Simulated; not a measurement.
A crystal relaxed with r2SCAN has space group P2_1/c (No. 14) and a = 5.795 Å, b = 5.857 Å, c = 10.037 Å, β = 125.0°.

```json
{"atom": "Sr", "site": "4e", "x": "0.7420", "y": "0.5361", "z": "0.2502"}
{"atom": "Ca", "site": "2c", "x": "0.0000", "y": "0.0000", "z": "0.5000"}
{"atom": "Xx", "site": "2b", "x": "0.5000", "y": "0.0000", "z": "0.0000"}
{"atom": "O", "site": "4e", "x": "0.8042", "y": "0.5226", "z": "0.7277"}
{"atom": "O", "site": "4e", "x": "0.6449", "y": "0.7657", "z": "0.4565"}
{"atom": "O", "site": "4e", "x": "0.7270", "y": "0.1928", "z": "0.9622"}
```

r2SCAN gives an indirect gap of 4.33 eV, from Y₂ to Γ; the least direct gap is 4.38 eV at Γ. With HSE06 the valence top lies at Y₂ and the conduction bottom at Γ, 5.39 eV higher; the smallest vertical gap, at Γ, is 5.47 eV. The PBE gap is indirect, 3.67 eV (Y₂ to Γ), below the direct gap of 3.73 eV at Γ. Meshes: r2SCAN 6×4×4, HSE06 4×4×2, PBE 6×4×4. r2SCAN's ε∞ is 3.4 along all three axes, to this precision.

Task: Which element is Xx?
A. S
B. Te
C. Se

Result: B. Xx is Te: a 20-atom cell of Sr2CaTeO6 (P2_1/c) from a materials database. Around Sr lie 8 O at 2.53–2.91 Å; around Ca lie 6 O at 2.28–2.30 Å; around Te lie 6 O at 1.93 Å; around O lie 1 Te at 1.93 Å and 1 Ca at 2.28 Å and 2 Sr at 2.53–2.64 Å; around O lie 1 Te at 1.93 Å and 1 Ca at 2.30 Å and 3 Sr at 2.55–2.91 Å; around O lie 1 Te at 1.93 Å and 1 Ca at 2.28 Å and 3 Sr at 2.56–2.91 Å.

Calculated for a static, non-magnetic cell.

Spin-orbit coupling is left out, which matters wherever the heavy atoms make up the band edges.

The meshes of the hybrids are coarse, so their gaps aren't converged to the digits shown.

For a response run the program warns that the ground state's bands aren't all converged, so ε∞ carries an extra error.

Run times: 7 timed runs behind this (inputs of 20 atoms) took 12 s to 3.8 min of wall time each (median 34 s), on one NVIDIA H100 GPU, with 2 threads of AMD EPYC 7R13 (Zen 3). For example: PBE relaxation, 12 s; r2SCAN single point, 16 s; r2SCAN relaxation, 28 s; PBE band structure, 34 s; HSE06 single point, 2.6 min. The times give a sense of scale, and aren't a controlled comparison. The hosts were shared, so the times are rough. The program was a development build.
